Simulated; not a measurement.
# Choice of functional: TiNi

```
Ti Ni
1.0
     2.98807    0.00000    0.00000
     0.00000    2.98807    0.00000
     0.00000    0.00000    2.98807
Ti Ni
1 1
Direct
  0.50000 0.50000 0.50000
  0.00000 0.00000 0.00000
```

Atom numbers follow the list: Ti1, Ni2.

Structure from Materials Project entry mp-571 (possibly hypothetical), not relaxed further.

Spin polarisation is left out, and whether a magnetic state lies lower isn't shown here.

One fixed cell is solved with several functionals by full-potential LAPW, scalar-relativistically. A positive pressure means that the functional wants a larger cell.

Numerical set-up: a Γ-centred 14×14×14 k mesh, Fermi–Dirac smearing of 0.05 eV, basis error target 1 meV/atom, no spin polarisation.

Question: Order the settings by the pressure that they give at this fixed cell, lowest first.
A. PBE
B. PBEsol
C. LDA
D. r²SCAN

Answer: C (-8.66 GPa), B (-3.00 GPa), D (0.10 GPa), A (3.85 GPa).

```json
{"setting": "r²SCAN", "P (GPa)": "0.10", "lowest level at Γ above −25 eV, from the valence-band top or, without a gap, the Fermi level (eV)": "-8.34"}
{"setting": "LDA", "P (GPa)": "-8.66", "lowest level at Γ above −25 eV, from the valence-band top or, without a gap, the Fermi level (eV)": "-7.79"}
{"setting": "PBEsol", "P (GPa)": "-3.00", "lowest level at Γ above −25 eV, from the valence-band top or, without a gap, the Fermi level (eV)": "-7.86"}
{"setting": "PBE", "P (GPa)": "3.85", "lowest level at Γ above −25 eV, from the valence-band top or, without a gap, the Fermi level (eV)": "-7.84"}
```

Cost: 4 timed runs behind this (inputs of 2 atoms) took 19 to 31 s of wall time each, on one thread (processor not recorded). Launch command: `dft run input.yaml --threads 1 --pin off --max-ram 2048MiB --backend cpu --events-out ev --progress --plain --runs-dir out`. The program was a development build.
